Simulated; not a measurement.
Space group Pm-3m (No. 221). a = 3.437 Å, b = 3.437 Å, c = 3.437 Å, α = 90.00°, β = 90.00°, γ = 90.00°
| atom | site | symmetry | x | y | z |
| --- | --- | --- | --- | --- | --- |
| Sc | 1b | m-3m | 0.5000 | 0.5000 | 0.5000 |
| Ag | 1a | m-3m | 0.0000 | 0.0000 | 0.0000 |

Equation of state of this ScAg structure (not necessarily the ground state), with shape and atoms relaxed at each volume where symmetry leaves them free. It has no gap at any of these volumes. Theory: DFT PBE, scalar-relativistic, plane waves, PAW.

Settings: cutoff 420 eV, Γ-centred mesh 12×12×12 on the computed 2-atom cell, Gaussian smearing of 0.10 eV; no spin polarisation.

```csv
V (Å³/atom),E − E(largest V) (meV/atom),P (GPa)
17.865,50.36,13.91
18.474,6.04,9.52
19.083,-22.87,5.80
19.693,-38.73,2.66
20.302,-43.55,0.00
20.911,-39.04,-2.25
21.520,-26.66,-4.15
22.332,0.00,-6.22
```

Problem. Fit a third-order Birch–Murnaghan equation to E(V).

Solution. V0 = 20.30 Å³/atom, B0 = 82 GPa, B0' = 4.6.

Wall-clock times with 2 atoms in the input, where recorded: PBE single point (7 runs), 2.7 to 4.1 s each; PBE cell relaxation, 18 s. They ran on one thread of Arm Neoverse V1. Each time covers all that its run computed. The hosts were shared, so the times are rough. The program was a development build.
